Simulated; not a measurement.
# CdIn2Te4: the cell at several levels of theory, part 3 of 3

Plane waves. Earlier steps stand in the parts before.

## Step 4: Relaxing with PBEsol

It starts from the cell of step 2.

input.yaml

```yaml
crystal:
  lattice:
    - [-3.2032993873, 3.2032993873, 6.3494486948]
    - [3.2032993873, -3.2032993873, 6.3494486948]
    - [3.2032993873, 3.2032993873, -6.3494486948]
  atoms:
    - { symbol: Cd, position: [0.0, 0.0, 0.0] }
    - { symbol: In, position: [0.5, 0.5, 0.0] }
    - { symbol: In, position: [0.25, 0.75, 0.5] }
    - { symbol: Te, position: [0.4109236253, 0.906747692, 0.044113635] }
    - { symbol: Te, position: [0.093252308, 0.137365943, 0.5041759333] }
    - { symbol: Te, position: [0.6331900097, 0.5890763747, 0.4958240667] }
    - { symbol: Te, position: [0.862634057, 0.3668099903, 0.955886365] }
kpoints:
  mp_grid: { grid: [6, 6, 6] }
hamiltonian:
  xc: pbesol
scf:
  occupations: { method: fermi_dirac, width: 0.02 }
relax:
  f_tol: 0.005
  cell: {}
```

Started as:

```console
> dft run input.yaml --threads 2 --pin off --max-ram 29491MiB --backend cpu --events-out ev --progress --plain --runs-dir out
```

The log of the run:

```text
Engine: dft, x86_64-unknown-linux-gnu
Pseudopotentials: kind: paw
Pseudopotential: Cd, paw, valence charge 20, recommended cutoff 420 eV (normal), Cd.paw
Pseudopotential: In, paw, valence charge 13, recommended cutoff 420 eV (normal), In.paw
Pseudopotential: Te, paw, valence charge 16, recommended cutoff 420 eV (normal), Te.paw
Functional definition: PBEsol
  exchange = pbesol_x
  correlation = pbesol_c
Crystal: 7 atoms, lattice volume = 260.610 Å³
Basis set: ecut = 420 eV, 5029 PW (Γ), exchange–correlation on 108×108×108 points (8 copies of the dense FFT grid, shifted against one another)
Bands: 66, of which v1, the nominal top of the filled ones, is band 55 counted from 1 (54 counted from 0)
Symmetry: 4 space group operations
Space group: I-4 (ITA 82), of the structure as read, at distance tolerance 6.4e-5 Å
k-points: 36 of 216 (time reversal used)
Non-local potential: Cd, projectors of the file, l = 0: 3, l = 1: 2, l = 2: 2, l = 3: 1
Non-local potential: In, projectors of the file, l = 0: 2, l = 1: 2, l = 2: 2, l = 3: 2
Non-local potential: Te, projectors of the file, l = 0: 2, l = 1: 2, l = 2: 2, l = 3: 2
PAW form: soft (Blöchl's): semilocal exchange-correlation on the pseudo side does not see the compensation charge
PAW frozen core: Cd, regenerated for the run's functional, and the local potential with it (the file was generated under x = pbe(κ = 0.804, μ = 0.2195149727645171), c = pbe(β = 0.06672455060314922))
PAW frozen core: In, regenerated for the run's functional, and the local potential with it (the file was generated under x = pbe(κ = 0.804, μ = 0.2195149727645171), c = pbe(β = 0.06672455060314922))
PAW frozen core: Te, regenerated for the run's functional, and the local potential with it (the file was generated under x = pbe(κ = 0.804, μ = 0.2195149727645171), c = pbe(β = 0.06672455060314922))
PAW one-centre angular grid: Cd, 590 points (default); XC on 64 Gauss nodes
PAW one-centre angular grid: In, 590 points (default); XC on 64 Gauss nodes
PAW one-centre angular grid: Te, 590 points (default); XC on 64 Gauss nodes
Initial density: superposition of atomic densities (neutral atoms: chi_scale 0, normalization atom), corrected by the library's trained network
Initial wavefunctions: pseudopotential atomic-orbital guess
Functional: x = pbesol(κ = 0.804, μ = 0.12345679012345678), c = pbesol(β = 0.046)
SCF iter   1: F=—  HF=-46843.082056 eV  |F-HF|=—  |Δ(HF+E_count)|=         —  Δρ=3.09e-3  dr2=2.87e-2  ethr=1.77e-3  ⟨swp⟩=6.8  Hψ=8951  notcnv=0  defer=10
preconditioner: auto → Resta (q_TF=auto, 2.363 Å⁻¹)  ε∞=3.3  [insulator: Δε(μ)=0.747 eV  Ē_g=11.937 eV  σ=0.020 eV  W_gap=1.00  n_scr=60 (ndim 8)  ℏωp=18.1 eV  f_vac=0.120  D(μ)=0.00/eV (n_scr^D=0)  ε∞_Penn≈3.3]
SCF iter   2: F=—  HF=-46843.074564 eV  |F-HF|=—  |Δ(HF+E_count)|=   7.49e-3  Δρ=1.20e-3  dr2=4.89e-3  ethr=2.61e-5  ⟨swp⟩=2.4  Hψ=4113  notcnv=0  defer=164
SCF iter   3: F=—  HF=-46843.074412 eV  |F-HF|=—  |Δ(HF+E_count)|=   1.51e-4  Δρ=3.23e-4  dr2=4.11e-4  ethr=4.44e-6  ⟨swp⟩=3.0  Hψ=4259  notcnv=0  defer=164
SCF iter   4: F=—  HF=-46843.074619 eV  |F-HF|=—  |Δ(HF+E_count)|=   2.07e-4  Δρ=1.42e-4  dr2=8.34e-5  ethr=3.74e-7  ⟨swp⟩=3.0  Hψ=3991  notcnv=0  defer=164
SCF iter   5: F=—  HF=-46843.074609 eV  |F-HF|=—  |Δ(HF+E_count)|=   1.02e-5  Δρ=4.00e-5  dr2=5.39e-6  ethr=7.59e-8  ⟨swp⟩=2.0  Hψ=4156  notcnv=0  defer=164
SCF iter   6: F=—  HF=-46843.074617 eV  |F-HF|=—  |Δ(HF+E_count)|=   8.32e-6  Δρ=1.58e-5  dr2=5.97e-7  ethr=4.90e-9  ⟨swp⟩=2.0  Hψ=4156  notcnv=0  defer=164
SCF iter   7: F=-46843.074618 eV  HF=-46843.074618 eV  |F-HF|=4.82e-8  |Δ(HF+E_count)|=   6.29e-7  Δρ=3.83e-6  dr2=4.14e-8  ethr=9.09e-11  ⟨swp⟩=5.0  Hψ=8197  notcnv=0
SCF 1 converged in 7 iterations: F = -46843.074618 eV  dr2 = 4.14e-8
relax step   1: F+E_penalty+E_count = -46843.07461777 eV  Δ(F+E_penalty+E_count) = +0.000e0 eV  max|allowed force component| = 7.537e-2 eV/Å  Δτ_max = 0.0000 Å  P = -1.994 GPa  Ω = 260.610 Å³  (7 SCF iters, dr2 threshold 1.00e-7 eV, accepted)
Crystal: 7 atoms, lattice volume = 233.334 Å³
Basis set: ecut = 420 eV, 4589 PW (Γ), exchange–correlation on 108×108×108 points (8 copies of the dense FFT grid, shifted against one another)
Initial density: handed on by an earlier stage of this run
Initial wavefunctions: those handed on with the density
iter 1 solved again at ethr=5.13e-5 eV; its pass at ethr=3.10e-3 eV (dr2=5.65e-2 eV) is discarded
SCF iter   1: F=—  HF=-46843.180378 eV  |F-HF|=—  |Δ(HF+E_count)|=         —  Δρ=4.51e-3  dr2=5.70e-2  ethr=5.13e-5  ⟨swp⟩=3.1  Hψ=12175  notcnv=0
preconditioner: auto → Resta (q_TF=auto, 2.407 Å⁻¹)  ε∞=3.4  [insulator: Δε(μ)=0.796 eV  Ē_g=12.260 eV  σ=0.020 eV  W_gap=1.00  n_scr=60 (ndim 8)  ℏωp=19.1 eV  f_vac=0.061  D(μ)=0.00/eV (n_scr^D=0)  ε∞_Penn≈3.4]
SCF iter   2: F=—  HF=-46843.165664 eV  |F-HF|=—  |Δ(HF+E_count)|=   1.47e-2  Δρ=1.96e-3  dr2=7.88e-3  ethr=5.13e-5  ⟨swp⟩=3.0  Hψ=4715  notcnv=0
SCF iter   3: F=—  HF=-46843.164592 eV  |F-HF|=—  |Δ(HF+E_count)|=   1.07e-3  Δρ=6.48e-4  dr2=9.96e-4  ethr=7.16e-6  ⟨swp⟩=3.0  Hψ=4556  notcnv=0
SCF iter   4: F=—  HF=-46843.164710 eV  |F-HF|=—  |Δ(HF+E_count)|=   1.18e-4  Δρ=1.37e-4  dr2=4.78e-5  ethr=9.06e-7  ⟨swp⟩=2.0  Hψ=3106  notcnv=0
SCF iter   5: F=—  HF=-46843.164659 eV  |F-HF|=—  |Δ(HF+E_count)|=   5.13e-5  Δρ=6.00e-5  dr2=8.53e-6  ethr=4.34e-8  ⟨swp⟩=2.0  Hψ=4356  notcnv=0
SCF iter   6: F=-46843.164663 eV  HF=-46843.164663 eV  |F-HF|=2.49e-7  |Δ(HF+E_count)|=   4.32e-6  Δρ=1.79e-5  dr2=6.74e-7  ethr=6.36e-10  ⟨swp⟩=4.0  Hψ=9683  notcnv=0
SCF 2 converged in 6 iterations: F = -46843.164663 eV  dr2 = 6.74e-7
relax step   2: F+E_penalty+E_count = -46843.16466342 eV  Δ(F+E_penalty+E_count) = -9.005e-2 eV  max|allowed force component| = 8.660e-2 eV/Å  Δτ_max = 0.0965 Å  P = +1.146 GPa  Ω = 233.334 Å³  energy of the carried Pulay correction = +4.903e-3 eV  (6 SCF iters, dr2 threshold 7.00e-7 eV, accepted)
Crystal: 7 atoms, lattice volume = 243.042 Å³
Basis set: ecut = 420 eV, 4789 PW (Γ), exchange–correlation on 108×108×108 points (8 copies of the dense FFT grid, shifted against one another)
iter 1 solved again at ethr=9.99e-6 eV; its pass at ethr=3.10e-3 eV (dr2=1.10e-2 eV) is discarded
SCF iter   1: F=—  HF=-46843.192313 eV  |F-HF|=—  |Δ(HF+E_count)|=         —  Δρ=1.92e-3  dr2=1.14e-2  ethr=9.99e-6  ⟨swp⟩=3.5  Hψ=11118  notcnv=0
preconditioner: auto → Resta (q_TF=auto, 2.391 Å⁻¹)  ε∞=3.4  [insulator: Δε(μ)=0.834 eV  Ē_g=12.133 eV  σ=0.020 eV  W_gap=1.00  n_scr=60 (ndim 8)  ℏωp=18.8 eV  f_vac=0.088  D(μ)=0.00/eV (n_scr^D=0)  ε∞_Penn≈3.4]
SCF iter   2: F=—  HF=-46843.189453 eV  |F-HF|=—  |Δ(HF+E_count)|=   2.86e-3  Δρ=8.61e-4  dr2=1.59e-3  ethr=9.99e-6  ⟨swp⟩=2.1  Hψ=4322  notcnv=0
SCF iter   3: F=—  HF=-46843.189251 eV  |F-HF|=—  |Δ(HF+E_count)|=   2.02e-4  Δρ=2.80e-4  dr2=1.83e-4  ethr=1.44e-6  ⟨swp⟩=3.0  Hψ=4212  notcnv=0
SCF iter   4: F=—  HF=-46843.189212 eV  |F-HF|=—  |Δ(HF+E_count)|=   3.87e-5  Δρ=6.30e-5  dr2=1.04e-5  ethr=1.66e-7  ⟨swp⟩=2.0  Hψ=3126  notcnv=0
SCF iter   5: F=—  HF=-46843.189216 eV  |F-HF|=—  |Δ(HF+E_count)|=   4.23e-6  Δρ=2.60e-5  dr2=1.71e-6  ethr=9.49e-9  ⟨swp⟩=2.0  Hψ=4356  notcnv=0
SCF iter   6: F=-46843.189217 eV  HF=-46843.189217 eV  |F-HF|=6.50e-8  |Δ(HF+E_count)|=   9.74e-7  Δρ=7.66e-6  dr2=1.38e-7  ethr=6.36e-10  ⟨swp⟩=5.0  Hψ=8142  notcnv=0
SCF 3 converged in 6 iterations: F = -46843.189217 eV  dr2 = 1.38e-7
relax step   3: F+E_penalty+E_count = -46843.18921749 eV  Δ(F+E_penalty+E_count) = -2.455e-2 eV  max|allowed force component| = 1.852e-2 eV/Å  Δτ_max = 0.0441 Å  P = -0.132 GPa  Ω = 243.042 Å³  energy of the carried Pulay correction = +3.053e-3 eV  (6 SCF iters, dr2 threshold 7.00e-7 eV, accepted)
Crystal: 7 atoms, lattice volume = 241.597 Å³
Basis set: ecut = 420 eV, 4749 PW (Γ), exchange–correlation on 108×108×108 points (8 copies of the dense FFT grid, shifted against one another)
iter 1 solved again at ethr=4.77e-7 eV; its pass at ethr=3.10e-3 eV (dr2=5.25e-4 eV) is discarded
SCF iter   1: F=—  HF=-46843.190739 eV  |F-HF|=—  |Δ(HF+E_count)|=         —  Δρ=4.15e-4  dr2=4.84e-4  ethr=4.77e-7  ⟨swp⟩=3.1  Hψ=10255  notcnv=0
preconditioner: auto → Resta (q_TF=auto, 2.393 Å⁻¹)  ε∞=3.4  [insulator: Δε(μ)=0.808 eV  Ē_g=12.152 eV  σ=0.020 eV  W_gap=1.00  n_scr=60 (ndim 8)  ℏωp=18.8 eV  f_vac=0.080  D(μ)=0.00/eV (n_scr^D=0)  ε∞_Penn≈3.4]
SCF iter   2: F=—  HF=-46843.190614 eV  |F-HF|=—  |Δ(HF+E_count)|=   1.25e-4  Δρ=1.81e-4  dr2=6.22e-5  ethr=4.40e-7  ⟨swp⟩=2.0  Hψ=3924  notcnv=0
SCF iter   3: F=—  HF=-46843.190603 eV  |F-HF|=—  |Δ(HF+E_count)|=   1.14e-5  Δρ=5.90e-5  dr2=6.85e-6  ethr=5.66e-8  ⟨swp⟩=3.0  Hψ=4212  notcnv=0
SCF iter   4: F=—  HF=-46843.190554 eV  |F-HF|=—  |Δ(HF+E_count)|=   4.88e-5  Δρ=9.29e-6  dr2=2.48e-7  ethr=6.22e-9  ⟨swp⟩=2.0  Hψ=3117  notcnv=0
SCF iter   5: F=-46843.190554 eV  HF=-46843.190554 eV  |F-HF|=1.88e-9  |Δ(HF+E_count)|=   7.40e-8  Δρ=3.88e-6  dr2=3.72e-8  ethr=5.45e-11  ⟨swp⟩=5.0  Hψ=8380  notcnv=0
SCF 4 converged in 5 iterations: F = -46843.190554 eV  dr2 = 3.72e-8
relax step   4: F+E_penalty+E_count = -46843.19055393 eV  Δ(F+E_penalty+E_count) = -1.336e-3 eV  max|allowed force component| = 2.921e-3 eV/Å  Δτ_max = 0.0102 Å  P = -0.011 GPa  Ω = 241.597 Å³  energy of the carried Pulay correction = +3.320e-3 eV  (5 SCF iters, dr2 threshold 5.99e-8 eV, accepted)
Initial wavefunctions: pseudopotential atomic-orbital guess (no wavefunctions were taken with the density)
iter 1 solved again at ethr=2.54e-7 eV; its pass at ethr=3.10e-3 eV (dr2=2.79e-4 eV) is discarded
SCF iter   1: F=—  HF=-46843.187276 eV  |F-HF|=—  |Δ(HF+E_count)|=         —  Δρ=9.96e-5  dr2=4.07e-6  ethr=2.54e-7  ⟨swp⟩=4.0  Hψ=15632  notcnv=0
preconditioner: auto → Resta (q_TF=auto, 2.393 Å⁻¹)  ε∞=3.4  [insulator: Δε(μ)=0.811 eV  Ē_g=12.151 eV  σ=0.020 eV  W_gap=1.00  n_scr=60 (ndim 8)  ℏωp=18.8 eV  f_vac=0.080  D(μ)=0.00/eV (n_scr^D=0)  ε∞_Penn≈3.4]
SCF iter   2: F=—  HF=-46843.187323 eV  |F-HF|=—  |Δ(HF+E_count)|=   4.70e-5  Δρ=4.68e-5  dr2=9.05e-7  ethr=3.70e-9  ⟨swp⟩=2.0  Hψ=4193  notcnv=0
SCF iter   3: F=—  HF=-46843.187323 eV  |F-HF|=—  |Δ(HF+E_count)|=   7.21e-7  Δρ=1.11e-5  dr2=6.60e-8  ethr=8.22e-10  ⟨swp⟩=3.0  Hψ=5084  notcnv=0
SCF iter   4: F=—  HF=-46843.187323 eV  |F-HF|=—  |Δ(HF+E_count)|=   3.65e-8  Δρ=1.48e-6  dr2=3.02e-9  ethr=6.00e-11  ⟨swp⟩=2.0  Hψ=4356  notcnv=0
SCF iter   5: F=—  HF=-46843.187323 eV  |F-HF|=—  |Δ(HF+E_count)|=  3.13e-10  Δρ=3.28e-7  dr2=2.78e-10  ethr=2.74e-12  ⟨swp⟩=2.0  Hψ=4345  notcnv=0
SCF iter   6: F=-46843.187323 eV  HF=-46843.187323 eV  |F-HF|=1.46e-11  |Δ(HF+E_count)|=  1.31e-10  Δρ=7.45e-8  dr2=2.46e-11  ethr=1.00e-12  ⟨swp⟩=5.0  Hψ=7984  notcnv=0
SCF 5 converged in 6 iterations: F = -46843.187323 eV  dr2 = 2.46e-11
relax step   5: F+E_penalty+E_count = -46843.18732334 eV  Δ(F+E_penalty+E_count) = +3.231e-3 eV  max|allowed force component| = 3.005e-3 eV/Å  Δτ_max = 0.0000 Å  P = -0.014 GPa  Ω = 241.597 Å³  stress off target by 2.66e-2 GPa  SCF on the basis re-selected at this cell (its energy is not comparable with the rows above)  (6 SCF iters)
basis re-selected at this cell: Δ(F+E_penalty+E_count) = +3.231e-3 eV, ΔP = -0.004 GPa vs the last step (what re-selecting the basis moved, of the pressure what is left beyond the Pulay correction that the steps carried, after the strain that the cell walked since its last selection, with what the two solves' SCF thresholds leave and, on support functions, any second-order correction that the steps lacked; it is no measure of the basis error at this ecutwfc). This SCF's stress stands 2.66e-2 GPa from its target on what of the cell is left free (relax.cell.stress_tol is 5.00e-2 GPa) and its largest allowed force component is 3.00e-3 eV/Å (relax.f_tol is 5.00e-3 eV/Å): within both
SCF converged after 6 iterations
Free energy (F): -46843.187323 eV
Harris-Foulkes:  -46843.187323 eV  (|F-HF|=1.46e-11)
Internal energy: -46843.187323 eV  (E = F + TS)
E sigma→0 (E₀):  -46843.187323 eV
Fermi energy:    7.568437 eV
--- Per-component energies (eV) ---
  E_band       = -1757.350542
  E_kinetic    = 1714.053194
  E_local      = -12418.972041  (includes V_loc(G=0)·N_el)
  E_nonlocal   = -457.314675
  E_hartree    = 6454.604278
  E_xc         = -1094.560785
  E_vxc        = -835.772075  (∫ρ·V_xc dr)
  E_paw        = -30522.165294  (= ΣΔE_a)
  E_vpaw       = -2668.552624  (= ΣTr[D̂ρ^β])
  E_aug_tail   = -0.000670  (compensation charges beyond the density's cutoff)
  E_ewald      = -10521.144355
  E_core_change = 2.313025  (= ΣΔE_core)
  E_smearing   = -0.000000  (= −TS)
  E_closure    = 0.000000  (closes the sum)
  Σ components = -46843.187323   (vs F -46843.187323, Δ=0.00e0)
--- Forces (eV/Å), atoms counted from 1 ---
  atom   1  Cd    -0.00000000    -0.00000000     0.00000000
  atom   2  In    -0.00000000     0.00000000     0.00000000
  atom   3  In     0.00000000     0.00000000     0.00000000
  atom   4  Te     0.00300480     0.00268296    -0.00038706
  atom   5  Te     0.00268296    -0.00300480     0.00038706
  atom   6  Te    -0.00268296     0.00300480     0.00038706
  atom   7  Te    -0.00300480    -0.00268296    -0.00038706
  max |Σ_I F_I| component: 1.26e-17 eV/Å
--- Stress (GPa, compression-positive) ---
       -0.026555      -0.000000      -0.000000
        0.000000      -0.026555      -0.000000
       -0.000000      -0.000000       0.010841
  P = ⅓ Tr σ = -0.0141 GPa (-0.141 kbar)
--- Relaxed structure (4 steps of the walk, 4 accepted, 1 SCFs on fresh bases) ---
  F+E_penalty+E_count = -46843.18732334 eV   max|allowed force component| = 3.005e-3 eV/Å   (the final SCF, on the basis selected at the relaxed cell)
  cell:  # Å, volume = 241.5972 Å³
    - [-3.1207158689277366, 3.1207158689277366, 6.201882463174863]
    - [3.1207158689277366, -3.1207158689277366, 6.201882463174863]
    - [3.1207158689277366, 3.1207158689277366, -6.201882463174863]
  atoms:
    - { symbol: Cd, position: [3.9727000918670847e-19, 2.2320270504476865e-19, 4.448386661405053e-19] }
    - { symbol: In, position: [0.5, 0.5, 4.448386661405052e-19] }
    - { symbol: In, position: [0.24999999999999997, 0.7500000000000001, 0.5000000000000001] }
    - { symbol: Te, position: [0.4187137368683448, 0.9162288613708895, 0.056802130692873765] }
    - { symbol: Te, position: [0.08377113862911059, 0.1405732693219843, 0.5024848754974554] }
    - { symbol: Te, position: [0.638088393824529, 0.5812862631316553, 0.4975151245025447] }
    - { symbol: Te, position: [0.8594267306780157, 0.36191160617547097, 0.9431978693071265] }
```

Run time: 1.8 min. Hardware: 2 threads of AMD EPYC 7R13 (Zen 3), shared host; peak memory 0.88 GiB.

Step by step:

```tsv
step	energy change (meV/atom)	largest force (eV/Å)	pressure (GPa)	volume (Å³/atom)
1	0.0	0.0754	-1.99	37.230
2	-12.9	0.0866	1.15	33.333
3	-16.4	0.0185	-0.13	34.720
4	-16.6	0.0029	-0.01	34.514
5	-16.1	0.0030	-0.01	34.514
```

Step 5 solves the same cell on a plane-wave basis chosen anew, so the energy can jump there without a move.

The table lists every geometry solved, with passes on a fresh basis, whose energies don't compare exactly with the rows above.

|  | before | after | change |
| --- | --- | --- | --- |
| a (Å) | 6.407 | 6.241 | -2.58 % |
| c (Å) | 12.699 | 12.404 | -2.32 % |
| volume (Å³/atom) | 37.230 | 34.514 | -7.30 % |
| shortest distance (Å) | 2.846 | 2.803 | -1.51 % |
| space group | I-4 | I-4 | same |

## Step 5: All levels compared

The summary covers parts 1 to 3.

```
 level  a (Å)   c (Å)  volume (Å³/atom)  space group  SCF geometries
   PBE  6.407  12.699            37.230          I-4               5
r2SCAN  6.358  12.578            36.313          I-4               5
PBEsol  6.241  12.404            34.514          I-4               5
```

What this shows: The first relaxation changed the volume by +2.2 % from the start. The volume runs from PBEsol (least) to PBE (most), a spread of 7.9 %, or 2.6 % in length if all axes shared it alike.
